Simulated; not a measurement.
## CuAu: the effect of functional

Crystal: CuAu.

```xyz
2
Lattice="2.7728 0.0000 0.0000 0.0000 2.7728 0.0000 0.0000 0.0000 3.6352" Properties=species:S:1:pos:R:3 pbc="T T T"
Au    0.0000    0.0000    0.0000
Cu    1.3864    1.3864    1.8176
```

The cell isn't the ideal one: volume scaled by 0.96.

Alike in all runs:

| Property | Result |
| --- | --- |
| Program | unnamed code |
| Task | single point |
| Potentials or basis | all-electron LAPW, scalar-relativistic |
| Cutoff | 280 eV (chosen from the basis error) |
| Basis error allowed | 0.001 eV/atom |
| k mesh | 9 × 9 × 7 |
| Occupations | fermi-dirac, width 0.05 eV |
| Spin | no spin polarisation |

| functional | pressure (GPa) |
| --- | --- |
| LDA | ? |
| PBEsol | 3.0 |
| r2SCAN | 6.8 |

Q: What does the run with functional LDA give?

A: Pressure -2.6 GPa.

Wall-clock times with 2 atoms in the input: LDA single point, 19 s; PBEsol single point, 21 s; r2SCAN single point, 31 s. They ran on one thread of Arm Neoverse V2. Each time covers all that its run computed. The hosts were shared, and the program was a development build.
